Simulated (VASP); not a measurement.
# CuCl in VASP: one cell, several levels of theory

Aim: gap, levels, forces and stress of CuCl, database structure, under +4.9 % strain along z alone at fixed geometry. Runs: PBE, r2SCAN.

Code: VASP 6.6.1. PAW datasets, plane waves. (Simulation; spin polarisation is off.)

### Step 1. Starting point

The cell comes from an earlier relaxation with r2SCAN in another program, then strained, with the atoms relaxed again.

Space group R3m (No. 160), trigonal; conventional cell a = 3.788 Å, c = 9.730 Å, 20.16 Å³ an atom. Near Cu stand 4 Cl at 2.33–2.37 Å; near Cl stand 4 Cu at 2.33–2.37 Å.

Structure file:

Space group R3m:H (No. 160). a = 3.788 Å, b = 3.788 Å, c = 9.730 Å, α = 90.00°, β = 90.00°, γ = 120.00°
| atom | site | symmetry | x | y | z |
| --- | --- | --- | --- | --- | --- |
| Cu | 3a | 3m | 0.0000 | 0.0000 | 0.0032 |
| Cl | 3a | 3m | 0.6667 | 0.3333 | 0.0971 |

### Step 2. PBE at this geometry

Contents of INCAR:

```
ENCUT = 520.000000
SIGMA = 0.020000
EDIFF = 1.00e-07
GGA = PE
PREC = Accurate
IBRION = -1
ISIF = 2
ISMEAR = -1
NBANDS = 16
NELM = 120
NSW = 0
LASPH = .TRUE.
LCHARG = .FALSE.
LWAVE = .FALSE.
LREAL = .FALSE.
```

Contents of KPOINTS:

```
KPOINTS created by Atomic Simulation Environment
0
Gamma
8 8 8
0 0 0
```

Contents of KPOINTS_OPT:

```
special points
6
Reciprocal
0.0000000000 0.0000000000 0.0000000000 1
0.4999999990 0.4999681967 -0.0000318023 1
0.6249920489 0.6249522960 0.2499602471 1
0.7499761490 0.3749284471 0.3749522981 1
0.4999840994 0.4999522971 0.4999681977 1
0.7499840988 0.4999363964 0.2499522976 1
```

Contents of POSCAR:

```
Cu Cl
 1.0000000000000000
     1.8942213142862894    1.0936291857079157    3.2432729896999999
    -1.8942213142862894    1.0936291857079157    3.2432729896999999
     0.0000000000000000   -2.1872583714158318    3.2432729896999999
 Cu  Cl
   1   1
Cartesian
 -0.0000000000000000 -0.0000000000000009  9.6986160704365734
  0.0000000000000000 -0.0000000000000002  2.2982507184637235
```

The run uses the recommended PBE PAW datasets (18 valence electrons a neutral cell).

Command:

```sh
mpirun -np 1 vasp_std
```

Standard output, without the iteration lines:

```text
POSCAR found type information on POSCAR CuCl
 POSCAR found :  2 types and       2 ions
 LDA part: xc-table for (Slater+PW92), standard interpolation
 POSCAR, INCAR and KPOINTS ok, starting setup
 FFT: planning ... GRIDC
 FFT: planning ... GRID_SOFT
 FFT: planning ... GRID
 WAVECAR not read
 entering main loop
 Start KPOINTS_OPT (optional k-point list driver)
k-point batch [1-6\6]
```

OSZICAR:

```text
N       E                     dE             d eps       ncg     rms          rms(c)
DAV:   1     0.112182832577E+03    0.11218E+03   -0.85531E+03  2120   0.138E+03
DAV:   2     0.262041249924E+01   -0.10956E+03   -0.99152E+02  2256   0.254E+02
DAV:   3    -0.631822642977E+01   -0.89386E+01   -0.88095E+01  2760   0.767E+01
DAV:   4    -0.653542575421E+01   -0.21720E+00   -0.21701E+00  2504   0.118E+01
DAV:   5    -0.654409715694E+01   -0.86714E-02   -0.86700E-02  2968   0.254E+00    0.518E+00
DAV:   6    -0.641375361515E+01    0.13034E+00   -0.13726E+00  2520   0.310E+01    0.305E+00
DAV:   7    -0.633847943639E+01    0.75274E-01   -0.44578E-01  2256   0.172E+01    0.182E+00
DAV:   8    -0.633675431528E+01    0.17251E-02   -0.12902E-02  3384   0.118E+00    0.674E-01
DAV:   9    -0.633668589354E+01    0.68422E-04   -0.29212E-03  2816   0.135E+00    0.635E-02
DAV:  10    -0.633673404490E+01   -0.48151E-04   -0.42086E-04  3328   0.390E-01    0.322E-02
DAV:  11    -0.633678802528E+01   -0.53980E-04   -0.94205E-05  2736   0.114E-01    0.137E-02
DAV:  12    -0.633678639871E+01    0.16266E-05   -0.44844E-06  3184   0.298E-02    0.798E-03
DAV:  13    -0.633678659477E+01   -0.19607E-06   -0.17068E-06  3264   0.192E-02    0.298E-03
DAV:  14    -0.633678663668E+01   -0.41910E-07   -0.10419E-07  2224   0.639E-03
   1 F= -.63367866E+01 E0= -.63367866E+01  d E =-.814975E-08
       N       E                     dE             ncg
DAV:   1     0.306540107296E+04   -0.26941E+04      192
DAV:   2     0.238811349782E+04   -0.67729E+03      208
DAV:   3     0.233156759578E+04   -0.56546E+02      248
DAV:   4     0.233025699063E+04   -0.13106E+01      240
DAV:   5     0.233021529082E+04   -0.41700E-01      256
DAV:   6     0.233021319524E+04   -0.20956E-02      248
DAV:   7     0.233021313132E+04   -0.63916E-04      280
DAV:   8     0.233021312948E+04   -0.18381E-05      208
DAV:   9     0.233021312933E+04   -0.15518E-06      232
DAV:  10     0.233021312933E+04   -0.93951E-09      168
```

The lines after F= are the extra pass for the points of KPOINTS_OPT, at fixed density; their E is not a total energy.

From OUTCAR:

```text
k-points           NKPTS =     65   k-points in BZ     NKDIM =     65   number of bands    NBANDS=     16

   NELECT =      18.0000    total number of electrons

   dimension x,y,z NGX =    30 NGY =   30 NGZ =   30
   dimension x,y,z NGXF=    60 NGYF=   60 NGZF=   60

  energy-cutoff  :      520.00
  volume of cell :       40.31
      direct lattice vectors                 reciprocal lattice vectors
     1.894221314  1.093629186  3.243272990     0.263960708  0.152397786  0.102776835
    -1.894221314  1.093629186  3.243272990    -0.263960708  0.152397786  0.102776835
     0.000000000 -2.187258371  3.243272990     0.000000000 -0.304795572  0.102776835

 k-points in reciprocal lattice and weights: KPOINTS created by Atomic Simulation Env
   0.00000000  0.00000000  0.00000000       0.002
   0.12500000 -0.00000000  0.00000000       0.012
   0.25000000 -0.00000000  0.00000000       0.012
   0.37500000 -0.00000000  0.00000000       0.012
   0.50000000 -0.00000000  0.00000000       0.006
   0.12500000  0.12500000  0.00000000       0.012
   0.25000000  0.12500000  0.00000000       0.023
   0.37500000  0.12500000  0.00000000       0.023
[... 57 more k-points ...]

 E-fermi :   3.9753

 k-point     1 :       0.0000    0.0000    0.0000
  band No.  band energies     occupation
      1     -13.2162      2.00000
      2      -1.3226      2.00000
      3      -1.0142      2.00000
      4      -1.0142      2.00000
      5       2.2932      2.00000
      6       2.2932      2.00000
      7       3.6726      2.00000
      8       3.6726      2.00000
      9       3.7178      1.99999
     10       4.2255      0.00001
     11      10.1082      0.00000
     12      10.7185      0.00000
     13      10.7185      0.00000
     14      15.4089      0.00000
     15      15.4089      0.00000
     16      16.2753      0.00000

 k-point     2 :       0.1250   -0.0000    0.0000
  band No.  band energies     occupation
      1     -13.1554      2.00000
      2      -1.4114      2.00000
      3      -1.2250      2.00000
      4      -1.0241      2.00000
      5       2.2809      2.00000
      6       2.2903      2.00000
      7       3.3447      2.00000
      8       3.6260      2.00000
      9       3.6399      2.00000
     10       4.8614      0.00000
     11      10.1689      0.00000
     12      10.4759      0.00000
     13      10.8686      0.00000
     14      14.7722      0.00000
     15      14.9236      0.00000
     16      16.7296      0.00000

 k-point     3 :       0.2500   -0.0000    0.0000
  band No.  band energies     occupation
      1     -13.0030      2.00000
      2      -1.9995      2.00000
      3      -1.2556      2.00000
      4      -1.0513      2.00000
      5       2.2703      2.00000
      6       2.3072      2.00000
      7       2.9185      2.00000
      8       3.4474      2.00000
      9       3.5020      2.00000
     10       5.8417      0.00000
     11       9.7932      0.00000
     12      10.8388      0.00000
     13      11.0129      0.00000
     14      14.3870      0.00000
     15      14.8502      0.00000
     16      15.8715      0.00000

 k-point     4 :       0.3750   -0.0000    0.0000
  band No.  band energies     occupation
      1     -12.8419      2.00000
      2      -2.5460      2.00000
      3      -1.2422      2.00000
      4      -1.0827      2.00000
      5       2.2959      2.00000
      6       2.3665      2.00000
      7       2.5751      2.00000
      8       3.2277      2.00000
      9       3.3510      2.00000
     10       6.4008      0.00000
     11      10.0856      0.00000
     12      10.8667      0.00000
     13      10.9329      0.00000
     14      15.1692      0.00000
     15      15.4539      0.00000
     16      15.9466      0.00000

 k-point     5 :       0.5000   -0.0000    0.0000
  band No.  band energies     occupation
      1     -12.7724      2.00000
      2      -2.7576      2.00000
      3      -1.2364      2.00000
      4      -1.0969      2.00000
      5       2.3169      2.00000
      6       2.4088      2.00000
      7       2.4498      2.00000
      8       3.1212      2.00000
      9       3.2744      2.00000
     10       6.5061      0.00000
     11      10.4414      0.00000
     12      10.7563      0.00000
     13      10.8950      0.00000
     14      15.5336      0.00000
     15      16.1268      0.00000
     16      17.1696      0.00000

 k-point     6 :       0.1250    0.1250    0.0000
  band No.  band energies     occupation
      1     -13.1377      2.00000
      2      -1.5111      2.00000
      3      -1.1902      2.00000
      4      -1.0337      2.00000
      5       2.2407      2.00000
      6       2.3194      2.00000
      7       3.3879      2.00000
      8       3.5042      2.00000
      9       3.5355      2.00000
     10       5.0858      0.00000
     11       9.7985      0.00000
     12      10.7592      0.00000
     13      11.0789      0.00000
     14      13.8522      0.00000
     15      15.5494      0.00000
     16      17.4973      0.00000

 k-point     7 :       0.2500    0.1250    0.0000
  band No.  band energies     occupation
      1     -13.0177      2.00000
      2      -1.8943      2.00000
      3      -1.2653      2.00000
      4      -1.0768      2.00000
      5       2.2091      2.00000
      6       2.3403      2.00000
      7       3.0349      2.00000
      8       3.3256      2.00000
      9       3.4358      2.00000
     10       5.9543      0.00000
     11       9.4490      0.00000
     12      11.0756      0.00000
     13      11.1836      0.00000
     14      13.4310      0.00000
     15      15.4387      0.00000
     16      17.4284      0.00000

 k-point     8 :       0.3750    0.1250    0.0000
  band No.  band energies     occupation
      1     -12.8588      2.00000
      2      -2.3671      2.00000
      3      -1.2876      2.00000
      4      -1.1653      2.00000
      5       2.2383      2.00000
      6       2.3664      2.00000
      7       2.6378      2.00000
      8       3.1359      2.00000
      9       3.3008      2.00000
     10       6.7248      0.00000
     11       9.6110      0.00000
     12      10.7073      0.00000
     13      11.3342      0.00000
     14      14.2948      0.00000
     15      15.9703      0.00000
     16      16.7491      0.00000

 k-point     9 :       0.5000    0.1250   -0.0000
  band No.  band energies     occupation
      1     -12.7553      2.00000
      2      -2.6410      2.00000
      3      -1.3280      2.00000
      4      -1.2037      2.00000
      5       2.2915      2.00000
      6       2.3575      2.00000
      7       2.4663      2.00000
      8       3.0432      2.00000
      9       3.1721      2.00000
     10       6.9868      0.00000
     11       9.7596      0.00000
     12      10.9249      0.00000
     13      11.2202      0.00000
     14      15.4579      0.00000
     15      16.2852      0.00000
     16      17.0545      0.00000

 k-point    10 :      -0.3750    0.1250    0.0000
  band No.  band energies     occupation
      1     -12.7754      2.00000
      2      -2.5799      2.00000
      3      -1.3606      2.00000
      4      -1.1767      2.00000
      5       2.2789      2.00000
      6       2.3718      2.00000
      7       2.5213      2.00000
      8       3.0400      2.00000
      9       3.2360      2.00000
     10       6.9635      0.00000
     11       9.8289      0.00000
     12      10.6337      0.00000
     13      11.1674      0.00000
     14      15.0029      0.00000
     15      16.2631      0.00000
     16      17.2989      0.00000

 k-point    11 :      -0.2500    0.1250    0.0000
  band No.  band energies     occupation
      1     -12.9055      2.00000
      2      -2.2054      2.00000
      3      -1.3400      2.00000
      4      -1.1346      2.00000
      5       2.2280      2.00000
      6       2.3716      2.00000
      7       2.7985      2.00000
      8       3.1502      2.00000
      9       3.4352      2.00000
     10       6.5233      0.00000
     11       9.6417      0.00000
     12      10.5533      0.00000
     13      11.1395      0.00000
     14      13.8160      0.00000
     15      15.9040      0.00000
     16      16.9256      0.00000

 k-point    12 :      -0.1250    0.1250    0.0000
  band No.  band energies     occupation
      1     -13.0620      2.00000
      2      -1.6919      2.00000
      3      -1.3113      2.00000
      4      -1.0763      2.00000
      5       2.2374      2.00000
      6       2.3258      2.00000
      7       3.1532      2.00000
      8       3.3819      2.00000
      9       3.6028      2.00000
     10       5.5719      0.00000
     11       9.7828      0.00000
     12      10.7351      0.00000
     13      10.9323      0.00000
     14      13.8621      0.00000
     15      15.0368      0.00000
     16      17.6318      0.00000

[... the tables of k-points 13 to 65 left out ...]

  Total       -0.0061603     -0.0061603     -0.3635027      0.0000000     -0.0000000      0.0000000
  in kB       -0.2448370     -0.2448370    -14.4471656      0.0000000     -0.0000000      0.0000000
  external PRESSURE =      -4.9789465 kB  Pullay stress =       0.0000000 kB

 POSITION                                       TOTAL-FORCE (eV/Angst)
 -----------------------------------------------------------------------------------
      0.00000     -0.00000      9.69862         0.000000     -0.000000      0.000204
      0.00000     -0.00000      2.29825         0.000000      0.000000     -0.000204
 -----------------------------------------------------------------------------------
    total drift:                                0.000000     -0.000000      0.000140

  FREE ENERGIE OF THE ION-ELECTRON SYSTEM (eV)
  ---------------------------------------------------
  free  energy   TOTEN  =        -6.3367866367 eV

  energy  without entropy=       -6.3367866285  energy(sigma->0) =       -6.33678663
```

Wall time 54 s (1 MPI rank of Intel Xeon Platinum 8488C, shared host); peak memory 0.21 GiB.

The levels at the points of KPOINTS_OPT are read from vasprun.xml.

Levels at the named points, in eV from the top of band v (v: the last filled band by count, c: the next):

| point | v−1 | v | c | c+1 |
| --- | --- | --- | --- | --- |
| Γ | -0.05 | 0.00 | 0.51 | 6.39 |
| X | -1.06 | -1.04 | 3.38 | 4.51 |
| U | -0.99 | -0.84 | 4.43 | 4.87 |
| K | -0.99 | -0.84 | 4.43 | 4.87 |
| L | -0.63 | -0.63 | 3.13 | 6.50 |
| W | -1.07 | -0.75 | 4.88 | 5.28 |

The PBE gap is 0.51 eV, direct at Γ. Pressure: -0.50 GPa; the forces vanish within 0.01 eV/Å.

[end of part 1 of 2]
